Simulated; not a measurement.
# Sr2NiWO6 (I4/m): settings compared, part 2 of 2

## Step 3: Relaxation of cell and atoms, PBEsol+D3(BJ), collinear spin, ferromagnetic start

Input file input.yaml:

```yaml
crystal:
  lattice:
    - [-2.77855, 2.77855, 3.95655]
    - [2.77855, -2.77855, 3.95655]
    - [2.77855, 2.77855, -3.95655]
  atoms:
    - { symbol: W, position: [0.5, 0.5, 0.0] }
    - { symbol: Sr, position: [0.25, 0.75, 0.5] }
    - { symbol: Sr, position: [0.75, 0.25, 0.5] }
    - { symbol: Ni, position: [0.0, 0.0, 0.0], spin: 1.0 }
    - { symbol: O, position: [0.745, 0.745, 0.0] }
    - { symbol: O, position: [0.255, 0.255, 0.0] }
    - { symbol: O, position: [0.711, 0.227, 0.938] }
    - { symbol: O, position: [0.773, 0.711, 0.484] }
    - { symbol: O, position: [0.289, 0.773, 0.062] }
    - { symbol: O, position: [0.227, 0.289, 0.516] }
hamiltonian:
  xc: pbesol
  pseudopotentials: { kind: paw }
  dispersion: d3bj
magnetization:
  spin_polarized: true
kpoints:
  mp_grid: { grid: [7, 7, 7] }
scf:
  occupations: { method: fermi_dirac, width: 0.05 }
output:
  forces: true
  stress: true
  eigenvalues: true
  write_density: true
  write_potential: true
  elf: true
  volumetric_format: npy
relax:
  f_tol: 0.01
  max_steps: 40
  cell: { stress_tol: 0.05 }
```

Potentials or basis: built-in PAW.

Run with:

```sh
$ dft run input.yaml --threads 4 --pin off --max-ram 11264MiB --backend cpu --events-out ev --progress --plain --runs-dir out
```

Output:

```text
Warning: RAYON_NUM_THREADS=4 ignored (pool sized by the plan → 4); use --threads N
Engine: dft, aarch64-unknown-linux-gnu
Pseudopotentials: kind: paw
Pseudopotential: W, paw, valence charge 14, recommended cutoff 420 eV (normal), W.paw
Pseudopotential: Sr, paw, valence charge 10, recommended cutoff 420 eV (normal), Sr.paw
Pseudopotential: Ni, paw, valence charge 18, recommended cutoff 420 eV (normal), Ni.paw
Pseudopotential: O, paw, valence charge 6, recommended cutoff 420 eV (normal), O.paw
Functional definition: PBEsol
  exchange = pbesol_x
  correlation = pbesol_c
Crystal: 10 atoms, lattice volume = 122.184 Å³
Basis set: ecut = 420 eV, 2421 PW (Γ), exchange–correlation on 80×80×80 points (8 copies of the dense FFT grid, shifted against one another)
Bands: 55, of which v1, the nominal top of the filled ones, is band 44 counted from 1 (43 counted from 0)
Symmetry: 8 space group operations
Space group: I4/m (ITA 87), of the structure as read, at distance tolerance 5.0e-5 Å
Magnetic group: BNS 87.75 (UNI 735), of the structure as read, at distance tolerance 5.0e-5 Å
k-points: 52 of 343
Non-local potential: W, projectors of the file, l = 0: 3, l = 1: 2, l = 2: 2, l = 3: 1
[... 178 lines left out ...]
  atom   7  O     -0.00067528    -0.00002945     0.00000000
  atom   8  O     -0.00002945     0.00067528     0.00000000
  atom   9  O      0.00067528     0.00002945    -0.00000000
  atom  10  O      0.00002945    -0.00067528     0.00000000
  max |Σ_I F_I| component: 2.08e-17 eV/Å
--- Stress (GPa, compression-positive) ---
        0.010500      -0.000000       0.000000
        0.000000       0.010500      -0.000000
        0.000000      -0.000000       0.000012
  P = ⅓ Tr σ = 0.0070 GPa (0.070 kbar)
--- Band table (eV; the first three rows and the last of 104) ---
  k-point 0 ↑: bands = ["-91.9884", "-63.5259", "-52.5259", "-52.4990", "-52.4990", "-27.8671", "-27.8587", "-27.8587", "-21.6085", "-21.5346", "-7.2328", "-6.4182", "-6.2023", "-5.6627", "-5.6627", "-5.6213", "-3.9992", "-3.9992", "-3.6702", "-3.6501", "-3.5764", "-3.5764", "4.6253", "5.3930", "5.4287", "6.2211", "6.2890", "6.2890", "7.4483", "7.4770", "7.4770", "9.2422", "9.3472", "9.3472", "9.8279", "9.8279", "9.8322", "9.9821", "9.9900", "10.0080", "10.0080", "10.5085", "10.5085", "10.6105", "10.8265", "14.1058", "14.1058", "14.2711", "16.0528", "16.5196", "17.2438", "17.7279", "17.7586", "17.7586", "19.3360"]
  k-point 1 ↑: bands = ["-91.9884", "-63.5259", "-52.5259", "-52.4990", "-52.4990", "-27.8671", "-27.8590", "-27.8588", "-21.6027", "-21.5387", "-7.2311", "-6.4550", "-6.2176", "-5.7705", "-5.7260", "-5.6861", "-3.9207", "-3.8525", "-3.6593", "-3.5823", "-3.5204", "-3.4865", "4.7617", "5.4121", "5.5735", "6.1218", "6.2988", "6.3470", "7.0871", "7.4419", "7.4831", "8.8235", "8.9332", "9.0530", "9.2976", "9.7389", "9.7457", "9.8150", "9.9113", "10.2357", "10.3563", "10.5117", "10.6015", "10.7712", "11.2876", "14.0689", "14.1803", "14.3146", "16.3929", "16.9573", "17.5186", "17.8346", "18.0885", "18.1670", "19.4635"]
  k-point 2 ↑: bands = ["-91.9884", "-63.5259", "-52.5259", "-52.4990", "-52.4990", "-27.8672", "-27.8595", "-27.8589", "-21.5895", "-21.5481", "-7.2753", "-6.5263", "-6.2205", "-5.9812", "-5.9163", "-5.6974", "-3.7369", "-3.6396", "-3.5666", "-3.5605", "-3.3119", "-3.2724", "4.7025", "5.4044", "5.7425", "5.7887", "6.4906", "6.5244", "7.0258", "7.4277", "7.5230", "8.3362", "8.3878", "8.5238", "8.6510", "9.4759", "9.5773", "9.7016", "9.7135", "10.0306", "10.3820", "10.6088", "10.8765", "10.9536", "11.6569", "13.9964", "14.4301", "14.4749", "17.2204", "17.8663", "17.9811", "18.2750", "18.7913", "19.0990", "19.3375"]
  k-point 51 ↓: bands = ["-89.9750", "-63.5049", "-50.5581", "-50.5414", "-50.5414", "-27.8442", "-27.8310", "-27.8308", "-21.5780", "-21.5599", "-7.3098", "-6.5462", "-6.1468", "-5.8663", "-5.8220", "-5.5934", "-3.6524", "-3.5751", "-3.5510", "-3.3381", "-3.3098", "-3.0055", "4.6908", "5.5003", "5.8940", "6.2021", "6.5344", "6.6457", "7.4637", "7.5888", "7.9243", "8.2861", "8.4002", "8.9279", "8.9608", "9.0416", "9.0499", "9.5194", "9.7894", "10.3211", "11.1519", "11.8100", "11.8243", "13.0039", "13.3017", "14.3044", "14.7267", "14.7561", "17.7941", "17.7960", "18.0910", "18.9322", "19.0296", "19.6904", "19.9728"]
--- Relaxed structure (6 steps of the walk, 6 accepted, 2 SCFs on fresh bases) ---
  F+E_penalty+E_count = -26421.86339742 eV   max|allowed force component| = 6.753e-4 eV/Å   (the final SCF, on the basis selected at the relaxed cell)
  cell:  # Å, volume = 117.4209 Å³
    - [-2.733571302458239, 2.733571302458239, 3.9284795888471993]
    - [2.733571302458239, -2.733571302458239, 3.9284795888471993]
    - [2.733571302458239, 2.733571302458239, -3.9284795888471993]
  atoms:
    - { symbol: W, position: [0.5000000000000001, 0.5000000000000001, 5.853064579468642e-20] }
    - { symbol: Sr, position: [0.25, 0.75, 0.49999999999999994] }
    - { symbol: Sr, position: [0.75, 0.25, 0.49999999999999994] }
    - { symbol: Ni, position: [8.816849000786998e-20, -4.059893074043975e-20, 5.85306457946874e-20] }
    - { symbol: O, position: [0.7437935842935618, 0.7437935842935618, 5.853064579468654e-20] }
    - { symbol: O, position: [0.25620641570643843, 0.25620641570643843, 5.853064579468651e-20] }
    - { symbol: O, position: [0.7052680520439707, 0.21719083662732325, 0.9224588886712941] }
    - { symbol: O, position: [0.7828091633726768, 0.7052680520439709, 0.48807721541664756] }
    - { symbol: O, position: [0.2947319479560292, 0.7828091633726768, 0.07754111132870586] }
    - { symbol: O, position: [0.2171908366273233, 0.29473194795602914, 0.5119227845833525] }
```

rho_z.tsv:

```text
# z_ang	rho[e/angstrom^3]	rho_spin[e/angstrom^3]
# format = dft-planar-average/11
# lattice	-2.733571302	2.733571302	3.928479589
# lattice	2.733571302	-2.733571302	3.928479589
# lattice	2.733571302	2.733571302	-3.928479589
# sites	10
# site	74	-0.000000000	0.000000000	3.928479589
# site	38	2.733571302	-0.000000000	1.964239794
# site	38	-0.000000000	2.733571302	1.964239794
# site	28	-0.000000000	0.000000000	-0.000000000
# site	8	-0.000000000	0.000000000	5.843955828
# site	8	-0.000000000	0.000000000	2.013003349
# site	8	1.187413276	3.855801015	-0.000000000
# site	8	1.122229713	1.546158026	3.928479589
# site	8	1.546158026	-1.122229713	3.928479589
# site	8	1.611341590	1.187413276	-0.000000000
0.000000	1.897871e0	1.047940e-1
0.137790	1.824666e0	9.258592e-2
0.275580	1.626933e0	6.572285e-2
0.413370	1.358419e0	4.125224e-2
0.551160	1.077742e0	2.603840e-2
0.688950	8.255662e-1	1.712319e-2
[... 32 lines left out ...]
5.236024	1.626933e0	6.572285e-2
5.373814	1.824666e0	9.258592e-2
```

Run time: 1.9 min. Hardware: 4 threads of Arm Neoverse V2, shared host; peak memory 0.9 GiB.

What came out:

| Property | Result |
| --- | --- |
| Free energy | -26421.8634 eV |
| Relaxed volume | 11.74 Å³/atom |
| Relaxed cell | a = 5.512 Å, b = 5.512 Å, c = 5.512 Å, α = 120.53°, β = 120.53°, γ = 89.08° |
| Space group after relaxing (to 0.05 Å) | I4/m (No. 87) |
| Energy gained by relaxing | 10.6 meV/atom |
| Ionic steps | 8 |
| Pressure after relaxing | 0.0 GPa |
| Band gap on the k mesh | 0.80 eV, indirect (least direct gap 0.98 eV) |
| Net moment | 2.00 μB per cell |
| Absolute moment | 2.10 μB per cell |
| Site moments | W +0.02; Sr -0.00; Ni +1.55; O +0.06 μB |

Step by step:
| step | energy change (eV) | largest force (eV/Å) | volume (Å³) |
| --- | --- | --- | --- |
| 1 | 0.0000 | 0.3986 | 122.18 |
| 2 | -0.1109 | 0.3293 | 117.83 |
| 3 | -0.1194 | 0.0874 | 117.54 |
| 4 | -0.1212 | 0.0342 | 117.52 |
| 5 | -0.1215 | 0.0027 | 117.58 |
| 6 | -0.1061 | 0.0025 | 117.58 |
| 7 | -0.1068 | 0.0007 | 117.42 |
| 8 | -0.1062 | 0.0007 | 117.42 |

Final structure:
```
CELL_PARAMETERS angstrom
-2.73357 2.73357 3.92848
2.73357 -2.73357 3.92848
2.73357 2.73357 -3.92848
ATOMIC_POSITIONS crystal
W 0.50000 0.50000 0.00000
Sr 0.25000 0.75000 0.50000
Sr 0.75000 0.25000 0.50000
Ni 0.00000 0.00000 0.00000
O 0.74379 0.74379 0.00000
O 0.25621 0.25621 0.00000
O 0.70527 0.21719 0.92246
O 0.78281 0.70527 0.48808
O 0.29473 0.78281 0.07754
O 0.21719 0.29473 0.51192
```

Levels at points of the mesh, in eV from the valence-band top:
Spin up:
```
           k point  band 42  band 43  band 44  band 45  band 46  band 47  band 48  band 49
(0.00, 0.00, 0.00)    -1.49    -1.49    -1.39    -1.17     2.11     2.11     2.27     4.05
```
Spin down:
| k point | band 39 | band 40 | band 41 | band 42 | band 43 | band 44 | band 45 | band 46 | band 47 | band 48 |
| --- | --- | --- | --- | --- | --- | --- | --- | --- | --- | --- |
| (0.00, 0.00, 0.00) | -1.68 | -1.68 | -1.09 | -1.01 | -1.01 | 0.82 | 1.01 | 2.25 | 2.25 | 2.52 |

Caveat: odd divisions of the mesh miss points on the zone boundary, where band edges often lie, so the gap on the mesh can be too wide; the plane-wave basis is chosen anew once the cell has moved, so the energies of steps on either side of that aren't comparable; the pressure holds a Pulay correction of +0.7 GPa for the finite cutoff; spin-orbit coupling is left out, which moves the levels of the heavy elements; a cell with one magnetic atom can't hold antiferromagnetic order, which such compounds often take; the PAW data sets come from PBE, with cores solved anew for the run's functional, which leaves a small shift of forces and pressure.

## Step 4: Relaxation of cell and atoms, PBEsol+D3(BJ)-ATM, collinear spin, ferromagnetic start

input.yaml, as its differences from that of step 3:

```diff
@@ -19,3 +19,3 @@
   pseudopotentials: { kind: paw }
-  dispersion: d3bj
+  dispersion: d3bjatm
 magnetization:
@@ -30,6 +30,2 @@
   eigenvalues: true
-  write_density: true
-  write_potential: true
-  elf: true
-  volumetric_format: npy
 relax:
```

Run with:

```sh
$ dft run input.yaml --threads 4 --pin off --max-ram 11264MiB --backend cpu --events-out ev --progress --plain --runs-dir out
```

It took 1.8 min on 4 threads of Arm Neoverse V2, shared host; peak memory 0.88 GiB.

It converged, with:

| Item | Value |
| --- | --- |
| Free energy | -26421.6898 eV |
| Relaxed volume | 11.78 Å³/atom |
| Relaxed cell | a = 5.517 Å, b = 5.517 Å, c = 5.517 Å, α = 120.52°, β = 120.52°, γ = 89.09° |
| Space group after relaxing (to 0.05 Å) | I4/m (No. 87) |
| Energy gained by relaxing | 9.4 meV/atom |
| Ionic steps | 8 |
| Pressure after relaxing | 0.0 GPa |
| Band gap on the k mesh | 0.81 eV, indirect (least direct gap 0.97 eV) |
| Net moment | 2.00 μB per cell |
| Absolute moment | 2.10 μB per cell |
| Site moments | W +0.02; Sr -0.00; Ni +1.55; O +0.06 μB |

The path:
```
step  energy change (eV)  largest force (eV/Å)  volume (Å³)
   1              0.0000                0.3984       122.18
   2             -0.0980                0.3102       118.12
   3             -0.1058                0.0854       117.86
   4             -0.1076                0.0333       117.85
   5             -0.1078                0.0035       117.90
   6             -0.0935                0.0034       117.90
   7             -0.0942                0.0005       117.76
   8             -0.0935                0.0005       117.76
```

Final structure:
```yaml
crystal:
  lattice:
    - [-2.73644, 2.73644, 3.93158]
    - [2.73644, -2.73644, 3.93158]
    - [2.73644, 2.73644, -3.93158]
  atoms:
    - { symbol: W, position: [0.50000, 0.50000, 0.00000] }
    - { symbol: Sr, position: [0.25000, 0.75000, 0.50000] }
    - { symbol: Sr, position: [0.75000, 0.25000, 0.50000] }
    - { symbol: Ni, position: [0.00000, 0.00000, 0.00000] }
    - { symbol: O, position: [0.74370, 0.74370, 0.00000] }
    - { symbol: O, position: [0.25630, 0.25630, 0.00000] }
    - { symbol: O, position: [0.70525, 0.21741, 0.92266] }
    - { symbol: O, position: [0.78259, 0.70525, 0.48784] }
    - { symbol: O, position: [0.29475, 0.78259, 0.07734] }
    - { symbol: O, position: [0.21741, 0.29475, 0.51216] }
```

Levels at points of the mesh, in eV from the valence-band top:
Spin up:
```csv
k point,band 41,band 42,band 43,band 44,band 45,band 46,band 47,band 48,band 49,band 50
"(0.00, 0.00, 0.00)",-1.97,-1.47,-1.47,-1.39,-1.17,2.12,2.12,2.28,4.07,4.52
```
Spin down:
```csv
k point,band 39,band 40,band 41,band 42,band 43,band 44,band 45,band 46,band 47,band 48
"(0.00, 0.00, 0.00)",-1.66,-1.66,-1.08,-0.99,-0.99,0.83,1.01,2.26,2.26,2.53
```

Caveat: odd divisions of the mesh miss points on the zone boundary, where band edges often lie, so the gap on the mesh can be too wide; the plane-wave basis is chosen anew once the cell has moved, so the energies of steps on either side of that aren't comparable; the pressure holds a Pulay correction of +0.7 GPa for the finite cutoff; spin-orbit coupling is left out, which moves the levels of the heavy elements; a cell with one magnetic atom can't hold antiferromagnetic order, which such compounds often take; the PAW data sets come from PBE, with cores solved anew for the run's functional, which leaves a small shift of forces and pressure. A k mesh can miss the band edges.

## Step 5: Relaxation of cell and atoms, PBEsol+D4, collinear spin, ferromagnetic start

input.yaml, as its differences from that of step 4:

```diff
@@ -19,3 +19,3 @@
   pseudopotentials: { kind: paw }
-  dispersion: d3bjatm
+  dispersion: d4
 magnetization:
```

Run with:

```sh
$ dft run input.yaml --threads 4 --pin off --max-ram 11264MiB --backend cpu --events-out ev --progress --plain --runs-dir out
```

It took 1.8 min on 4 threads of Arm Neoverse V2, shared host; peak memory 0.89 GiB.

The run converged. Its results:

| Quantity | Value |
| --- | --- |
| Free energy | -26420.8433 eV |
| Relaxed volume | 11.85 Å³/atom |
| Relaxed cell | a = 5.528 Å, b = 5.528 Å, c = 5.528 Å, α = 120.52°, β = 120.52°, γ = 89.11° |
| Space group after relaxing (to 0.05 Å) | I4/m (No. 87) |
| Energy gained by relaxing | 6.9 meV/atom |
| Ionic steps | 8 |
| Pressure after relaxing | 0.0 GPa |
| Band gap on the k mesh | 0.82 eV, indirect (least direct gap 0.96 eV) |
| Net moment | 2.00 μB per cell |
| Absolute moment | 2.10 μB per cell |
| Site moments | W +0.02; Sr -0.00; Ni +1.55; O +0.06 μB |

Step by step:
| step | energy change (eV) | largest force (eV/Å) | volume (Å³) |
| --- | --- | --- | --- |
| 1 | 0.0000 | 0.3994 | 122.18 |
| 2 | -0.0725 | 0.2660 | 118.80 |
| 3 | -0.0793 | 0.0783 | 118.55 |
| 4 | -0.0812 | 0.0301 | 118.55 |
| 5 | -0.0814 | 0.0037 | 118.63 |
| 6 | -0.0693 | 0.0038 | 118.63 |
| 7 | -0.0699 | 0.0006 | 118.50 |
| 8 | -0.0694 | 0.0006 | 118.50 |

Final structure:
```cif
data_structure
_symmetry_space_group_name_H-M 'P 1'
_symmetry_Int_Tables_number 1
_cell_length_a 5.5279
_cell_length_b 5.5279
_cell_length_c 5.5279
_cell_angle_alpha 120.516
_cell_angle_beta 120.516
_cell_angle_gamma 89.108
_cell_volume 118.50
loop_
_atom_site_label
_atom_site_type_symbol
_atom_site_fract_x
_atom_site_fract_y
_atom_site_fract_z
_atom_site_occupancy
W1 W 0.50000 0.50000 0.00000 1
Sr1 Sr 0.25000 0.75000 0.50000 1
Sr2 Sr 0.75000 0.25000 0.50000 1
Ni1 Ni 0.00000 0.00000 0.00000 1
O1 O 0.74346 0.74346 0.00000 1
O2 O 0.25654 0.25654 0.00000 1
O3 O 0.70481 0.21754 0.92235 1
O4 O 0.78246 0.70481 0.48727 1
O5 O 0.29519 0.78246 0.07765 1
O6 O 0.21754 0.29519 0.51273 1
```

Levels at points of the mesh, in eV from the valence-band top:
Spin up:
| k point | band 41 | band 42 | band 43 | band 44 | band 45 | band 46 | band 47 | band 48 | band 49 | band 50 |
| --- | --- | --- | --- | --- | --- | --- | --- | --- | --- | --- |
| (0.00, 0.00, 0.00) | -1.93 | -1.43 | -1.43 | -1.38 | -1.16 | 2.15 | 2.15 | 2.31 | 4.11 | 4.52 |
Spin down:
```tsv
k point	band 40	band 41	band 42	band 43	band 44	band 45	band 46	band 47
(0.00, 0.00, 0.00)	-1.62	-1.04	-0.96	-0.96	0.84	1.03	2.29	2.29
```

Caveat: odd divisions of the mesh miss points on the zone boundary, where band edges often lie, so the gap on the mesh can be too wide; the plane-wave basis is chosen anew once the cell has moved, so the energies of steps on either side of that aren't comparable; the pressure holds a Pulay correction of +0.7 GPa for the finite cutoff; spin-orbit coupling is left out, which moves the levels of the heavy elements; a cell with one magnetic atom can't hold antiferromagnetic order, which such compounds often take; the PAW data sets come from PBE, with cores solved anew for the run's functional, which leaves a small shift of forces and pressure.

## Step 6: The runs side by side

| level | gap on the mesh (eV) | pressure (GPa) | moment (μB) | relaxed volume (Å³/atom) |
| --- | --- | --- | --- | --- |
| PBEsol | 0.85 | 0.0 | 2.00 | 11.98 |
| PBEsol+D3(BJ) | 0.80 | 0.0 | 2.00 | 11.74 |
| PBEsol+D3(BJ)-ATM | 0.81 | 0.0 | 2.00 | 11.78 |
| PBEsol+D4 | 0.82 | 0.0 | 2.00 | 11.85 |

Alike in all rows: task relaxation of cell and atoms; potentials or basis built-in PAW; spin collinear, ferromagnetic start; cell relaxed; k mesh 7 × 7 × 7; cutoff (eV) 420; smearing fermi-dirac 0.05 eV.

Caveats: odd divisions of the mesh miss points on the zone boundary, where band edges often lie, so the gap on the mesh can be too wide; the plane-wave basis is chosen anew once the cell has moved, so the energies of steps on either side of that aren't comparable; spin-orbit coupling is left out, which moves the levels of the heavy elements; a cell with one magnetic atom can't hold antiferromagnetic order, which such compounds often take; the PAW data sets come from PBE, with cores solved anew for the run's functional, which leaves a small shift of forces and pressure.

Absolute energies hang on the potentials; compare differences alone.
